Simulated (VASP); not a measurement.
# YN: molecular dynamics at constant energy

YN, Fm-3m (no. 225), 8 atoms in the cell. PBE, molecular dynamics; PAW potentials Y_sv, N (PBE set).

Ensemble: NVE; Starting temperature (K): 1600.

## Input

INCAR:
```
SYSTEM = YN
ALGO = Normal
EDIFF = 1E-6
ENCUT = 400
GGA = PE
IBRION = 0
ISIF = 2
ISMEAR = 0
ISYM = 0
KPAR = 2
LASPH = .TRUE.
LCHARG = .FALSE.
LREAL = Auto
LWAVE = .FALSE.
MDALGO = 2
NELM = 60
NELMIN = 4
NSW = 60
POTIM = 1.0
PREC = Normal
RANDOM_SEED = 728071 0 0
SIGMA = 0.05
SMASS = -3
TEBEG = 1600
```

KPOINTS:
```
k-points
0
Monkhorst-Pack
  2 2 2
```

POSCAR:
```
YN
1.0
    4.8770000000      0.0000000000      0.0000000000
    0.0000000000      4.8770000000      0.0000000000
    0.0000000000      0.0000000000      4.8770000000
Y N
4 4
Direct
    0.0000000000      0.0000000000      0.0000000000
    0.0000000000      0.5000000000      0.5000000000
    0.5000000000      0.0000000000      0.5000000000
    0.5000000000      0.5000000000      0.0000000000
    0.5000000000      0.0000000000      0.0000000000
    0.5000000000      0.5000000000      0.5000000000
    0.0000000000      0.0000000000      0.5000000000
    0.0000000000      0.5000000000      0.0000000000
```

Commands:
```
cat potpaw_PBE.64/Y_sv/POTCAR potpaw_PBE.64/N/POTCAR > POTCAR
mpirun -np 2 vasp_std > vasp.out
```

## Result

- Rise of the mean potential energy above the start (meV/atom): 93.4
- Mean temperature (K): 775
- Electronic steps per ionic step after the first: 4.3

Course of the run:

| Time (fs) | Temperature (K) | Potential energy less the first (meV/atom) |
|---|---|---|
| 1 | 1600 | 0.0 |
| 6 | 1434 | 18.8 |
| 10 | 1114 | 55.0 |
| 15 | 656 | 106.9 |
| 19 | 385 | 137.6 |
| 24 | 286 | 148.8 |
| 28 | 395 | 136.5 |
| 33 | 653 | 107.1 |
| 37 | 846 | 85.3 |
| 42 | 955 | 73.0 |
| 46 | 910 | 78.1 |
| 51 | 737 | 97.7 |
| 55 | 580 | 115.5 |
| 60 | 460 | 129.0 |

The mean temperature lies below the starting 1600 K, since the atoms start on their sites and part of their kinetic energy turns into potential energy.

REPORT:
```
MDALGO =   2
               SCALING =       0
                 CNEXP =     9.000   14.000
           RANDOM_SEED =            728071                0                0

   original number of atomic DOF:         21
   number of independent constraints:      0
   number of active DOF:                  21

========================================
         MD step No.       1
========================================

  Atomic velocities initialized by STEP_tb

  >Energies
                    E_tot             E_pot             E_kin               EPS                ES
   e_b>   -0.72333352E+02   -0.73781072E+02    0.14477205E+01    0.00000000E+00    0.00000000E+00

  >Temperature
               T_sim     T_inst
   tmprt>   1600.000   1600.000

  >Thermostat:
           s(n+1) sdot(n+1)      s(n)   sdot(n)        Qs
   s_b>   0.00000   0.00000   0.00000   0.00000  -3.00000

           RANDOM_SEED =            728071               48                0

[... steps left out ...]

========================================
         MD step No.      60
========================================

  >Energies
                    E_tot             E_pot             E_kin               EPS                ES
   e_b>   -0.72332280E+02   -0.72748948E+02    0.41666840E+00    0.00000000E+00    0.00000000E+00

  >Temperature
               T_sim     T_inst
   tmprt>   1600.000    460.496

  >Thermostat:
           s(n+1) sdot(n+1)      s(n)   sdot(n)        Qs
   s_b>   0.00000   0.00000   0.00000   0.00000  -3.00000

           RANDOM_SEED =            728071               48                0
```

OSZICAR:
```
N       E                     dE             d eps       ncg     rms          rms(c)
DAV:   1     0.360988347265E+03    0.36099E+03   -0.28778E+04   304   0.141E+03
DAV:   2    -0.573904941703E+02   -0.41838E+03   -0.40120E+03   384   0.359E+02
DAV:   3    -0.863442186333E+02   -0.28954E+02   -0.28791E+02   424   0.787E+01
DAV:   4    -0.879816848689E+02   -0.16375E+01   -0.16368E+01   440   0.161E+01
DAV:   5    -0.880156632758E+02   -0.33978E-01   -0.33975E-01   392   0.231E+00    0.610E+01
DAV:   6    -0.740017479212E+02    0.14014E+02   -0.10918E+02   340   0.376E+01    0.730E+01
DAV:   7    -0.740012136504E+02    0.53427E-03   -0.85656E+00   354   0.119E+01    0.502E+01
DAV:   8    -0.738937737748E+02    0.10744E+00   -0.32006E+00   316   0.668E+00    0.946E+00
DAV:   9    -0.737788928872E+02    0.11488E+00   -0.60996E-01   392   0.283E+00    0.190E+00
DAV:  10    -0.737816108235E+02   -0.27179E-02   -0.29147E-02   416   0.756E-01    0.837E-01
DAV:  11    -0.737810913426E+02    0.51948E-03   -0.64857E-03   430   0.299E-01    0.138E-01
DAV:  12    -0.737810721124E+02    0.19230E-04   -0.33834E-04   360   0.759E-02    0.175E-02
[... left out ...]
     58 T=   493. E= -.72332323E+02 F= -.72778113E+02 E0= -.72778113E+02  EK= 0.44579E+00 SP= 0.00E+00 SK= 0.00E+00
     59 T=   474. E= -.72332290E+02 F= -.72760817E+02 E0= -.72760817E+02  EK= 0.42853E+00 SP= 0.00E+00 SK= 0.00E+00
[... last step whole ...]
       N       E                     dE             d eps       ncg     rms          rms(c)
DAV:   1    -0.727489349275E+02    0.11882E-01   -0.53687E-05   264   0.139E+00    0.102E-02
DAV:   2    -0.727489489367E+02   -0.14009E-04   -0.16794E-04   304   0.697E-02    0.131E-02
DAV:   3    -0.727489487223E+02    0.21447E-06   -0.20731E-06   244   0.630E-03    0.106E-02
DAV:   4    -0.727489483477E+02    0.37456E-06   -0.98414E-07   152   0.417E-03
     60 T=   460. E= -.72332280E+02 F= -.72748948E+02 E0= -.72748948E+02  EK= 0.41667E+00 SP= 0.00E+00 SK= 0.00E+00
```

Limits: 60 fs of 8 atoms are too short for converged averages; the cell is only 4.9 Å across, so each atom moves in step with near copies of itself.

VASP 6.6.1 took 489 s on 2 cores (Intel Xeon Platinum 8488C (Sapphire Rapids)), a shared host.
